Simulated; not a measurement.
A plane-wave DFT run (scalar-relativistic PAW potentials unless the input names others): input and command.

```yaml
crystal:
  lattice:
    - [-4.4031742015, 4.4031742015, -4.4031742015]
    - [4.4031742015, -4.4031742015, -4.4031742015]
    - [-4.4031742015, -4.4031742015, 4.4031742015]
  atoms:
    - { symbol: Ni, position: [0.4955293829, 0.2504152775, 0.2495512838], spin: 4.0 }
    - { symbol: Al, position: [0.2499783133, 0.2504804456, 0.4993510671] }
    - { symbol: Al, position: [0.0009363558, 0.250455588, 0.7501276225] }
    - { symbol: Al, position: [0.7504001621, 0.0018494994, 0.2496410583] }
    - { symbol: Al, position: [0.7505080884, 0.250446207, 0.000988561] }
    - { symbol: Al, position: [0.5014890315, 0.0012778538, 0.4990459025] }
    - { symbol: Al, position: [0.2521758527, 0.0010180996, 0.7510903031] }
    - { symbol: Al, position: [0.0009267664, 0.750889436, 0.2496879111] }
    - { symbol: Al, position: [1.0005596669, 1.0009272787, 1.0002258251] }
    - { symbol: Al, position: [0.7507836943, 0.7491971047, 0.4989642873] }
    - { symbol: Al, position: [0.5004982722, 0.7500294597, 0.7492609439] }
    - { symbol: Al, position: [0.2500748263, 0.5000319521, 0.2497785399] }
    - { symbol: Al, position: [0.2520612192, 0.7517098579, 0.0002066424] }
    - { symbol: Al, position: [-0.0010668824, 0.4990266024, 0.4982215612] }
    - { symbol: Al, position: [0.7506799201, 0.4996644661, 0.7482719126] }
    - { symbol: Al, position: [0.5015968121, 0.4998627226, 0.0005474524] }
    - { symbol: "N", position: [0.5023300955, -0.0116648102, 0.249532985] }
    - { symbol: "N", position: [0.2503526039, -1.94896e-05, 0.4990235358] }
    - { symbol: "N", position: [0.0011602706, 0.0012048865, 0.7499944187] }
    - { symbol: "N", position: [0.7522375684, 0.7509053634, 0.2497224382] }
    - { symbol: "N", position: [0.7487416306, -0.0014991511, -0.0022990883] }
    - { symbol: "N", position: [0.5008718497, 0.7503258805, 0.5002075414] }
    - { symbol: "N", position: [0.2517443973, 0.7499692772, 0.7492270976] }
    - { symbol: "N", position: [0.0006541575, 0.5024102277, 0.2496509699] }
    - { symbol: "N", position: [0.0010441597, 0.7506166069, 0.0003534041] }
    - { symbol: "N", position: [0.7643564774, 0.5125324738, 0.5116475913] }
    - { symbol: "N", position: [0.5008362025, 0.5009539968, 0.7495533131] }
    - { symbol: "N", position: [0.2326927471, 0.2505152517, 0.2499148252] }
    - { symbol: "N", position: [0.250399786, 0.4996906396, -0.0007470525] }
    - { symbol: "N", position: [0.0005730702, 0.2504510422, 0.5016674817] }
    - { symbol: "N", position: [0.7522105567, 0.2504647854, 0.7500052038] }
    - { symbol: "N", position: [0.5026034447, 0.2504182044, -0.0122855149] }
  host:
    lattice:
      - [0.0, 2.2015871008, 2.2015871008]
      - [2.2015871008, 0.0, 2.2015871008]
      - [2.2015871008, 2.2015871008, 0.0]
    atoms:
      - { symbol: Al, position: [0.0, 0.0, 0.0] }
      - { symbol: "N", position: [0.75, 0.75, 0.75] }
total_charge: -1
basis:
  ecutwfc: 420
  xc_grid: 2
kpoints:
  mp_grid: { grid: [2, 2, 2], shift: [0.5, 0.5, 0.5] }
hamiltonian:
  xc: pbe
  hubbard: { sites: [{ species: Ni, l: f, u_eff: 30.0 }] }
scf:
  occupations: { method: gaussian, width: 0.01 }
  max_iter: 75
output:
  forces: true
  eigenvalues: true
magnetization:
  spin_polarized: true
```

```bash
dft run input.yaml --threads 4 --pin off --max-ram 10240MiB --backend cpu --events-out ev --progress --plain --runs-dir out
```

What is wrong with this input?

The program refuses it, because of a U on a shell that isn't there (hamiltonian.hubbard: not typed → {"sites": [{"species": "Ni", "l": "f", "u_eff": 30.0}]}). Without that key it is accepted.

Abridged log:
```
Error: inconsistent input (hamiltonian.hubbard.sites[].l, hamiltonian.hubbard.sites[].shell): the file of Ni doesn't list 4f, and it can't be added: PBE doesn't bind the shell 4f of the free atom, whose level lies at +1.11 eV. Type an atom or ion with it (hamiltonian.pseudopotentials.projection_atoms), take another file or name another shell
```